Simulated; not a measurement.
**Choice of functional: Zn**

```yaml
crystal:
  lattice:
    - [2.66480, 0.00000, 0.00000]
    - [-1.33240, 2.30778, 0.00000]
    - [0.00000, 0.00000, 4.94670]
  atoms:
    - { symbol: Zn, position: [0.33333, 0.66667, 0.25000] }
    - { symbol: Zn, position: [0.66667, 0.33333, 0.75000] }
```

Atoms are numbered in the order listed.

The cell is COD entry 9008522, as deposited and not checked against the literature; nothing was relaxed.

One fixed cell is solved with several functionals by full-potential LAPW, scalar-relativistically. A positive pressure means that the functional wants a larger cell.

Numerical set-up: a Γ-centred 16×16×8 k mesh, Fermi–Dirac smearing of 0.03 eV, basis error target 0.25 meV/atom, no spin polarisation.

```csv
setting,P (GPa),"lowest level at Γ above −25 eV, from the valence-band top or, without a gap, the Fermi level (eV)"
PBE,-0.46,-10.47
LDA,-8.99,-10.46
PBEsol,-5.49,-10.47
r²SCAN,-4.53,-10.90
```

Run times: 4 timed runs behind this (inputs of 2 atoms) took 31 to 37 s of wall time each, on one thread of AMD EPYC 7R13 (Zen 3), where recorded. Some hosts were shared, so the times are rough. The program was a development build.
